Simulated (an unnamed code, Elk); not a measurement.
# Where the states of NbRu lie

```cif
data_structure
_symmetry_space_group_name_H-M 'P4/mmm'
_symmetry_Int_Tables_number 123
_cell_length_a 3.0000
_cell_length_b 3.0000
_cell_length_c 3.3800
_cell_angle_alpha 90.000
_cell_angle_beta 90.000
_cell_angle_gamma 90.000
_cell_volume 30.42
loop_
_atom_site_label
_atom_site_type_symbol
_atom_site_symmetry_multiplicity
_atom_site_Wyckoff_symbol
_atom_site_fract_x
_atom_site_fract_y
_atom_site_fract_z
_atom_site_occupancy
Nb1 Nb 1 a 0.00000 0.00000 0.00000 1
Ru1 Ru 1 d 0.50000 0.50000 0.50000 1
```

The runs use the primitive cell with vectors (3.000, 0.000, 0.000), (0.000, 3.000, 0.000), (0.000, 0.000, 3.380) Å, to which the k mesh refers.

The geometry is COD entry 1538200, unchecked; take it as a test cell.

Spin polarisation is left out, and whether a magnetic state lies lower isn't shown here.

Theory: DFT, PBE, all-electron APW+lo, Dirac cores, scalar-relativistic bands (Elk 11.2.3 with local patches).

Numerical set-up: a Γ-centred 10×10×9 k mesh, Fermi–Dirac smearing of 0.0272 eV, R·Kmax = 8 on the mean sphere radius, lmax = 10, no spin polarisation; the unnamed code's LAPW agrees with Elk's plain run of this crystal in finding no gap (where the two part, Elk's levels and gaps are left out).

States per eV and cell, averaged over 0.6 eV, from -5.5 to 3.5 eV, with energies (bin centres) from the Fermi level; empty bins are left out. The partial columns, the largest 5 alone, are parts inside the muffin-tin spheres by angular momentum, or the part between the spheres (interstitial), summed over atoms of an element.

| E (eV) | total | Ru d | Nb d | interstitial | Ru p | Ru s |
| --- | --- | --- | --- | --- | --- | --- |
| -5.3 | 1.69 | 0.48 | 0.26 | 0.68 | 0.02 | 0.14 |
| -4.8 | 3.13 | 1.13 | 0.52 | 1.12 | 0.05 | 0.14 |
| -4.2 | 2.71 | 1.17 | 0.49 | 0.84 | 0.05 | 0.05 |
| -3.6 | 2.88 | 1.44 | 0.52 | 0.76 | 0.05 | 0.02 |
| -3.0 | 2.47 | 1.32 | 0.46 | 0.58 | 0.03 | 0.01 |
| -2.4 | 3.00 | 1.60 | 0.46 | 0.72 | 0.07 | 0.04 |
| -1.9 | 2.48 | 1.21 | 0.38 | 0.65 | 0.10 | 0.04 |
| -1.3 | 1.32 | 0.64 | 0.20 | 0.34 | 0.06 | 0.02 |
| -0.7 | 0.88 | 0.35 | 0.22 | 0.22 | 0.04 | 0.01 |
| -0.1 | 2.10 | 0.81 | 0.72 | 0.44 | 0.06 | 0.02 |
| 0.5 | 2.46 | 0.87 | 1.00 | 0.46 | 0.06 | 0.01 |
| 1.0 | 2.40 | 0.89 | 1.00 | 0.40 | 0.06 | 0.02 |
| 1.6 | 2.61 | 0.86 | 1.17 | 0.44 | 0.06 | 0.02 |
| 2.2 | 1.63 | 0.43 | 0.84 | 0.27 | 0.03 | 0.02 |
| 2.8 | 1.44 | 0.31 | 0.86 | 0.20 | 0.02 | 0.01 |
| 3.3 | 1.94 | 0.44 | 1.21 | 0.23 | 0.02 | 0.01 |

Problem. Where is the centre of the filled Ru d states between -15 eV and the top of the filled states?

Solution. -2.99 eV from the Fermi level.

Wall-clock with 2 atoms in the input: unnamed code, 33 s, on one thread (processor not recorded). Time covers all that its run computed. The unnamed code was a development build.
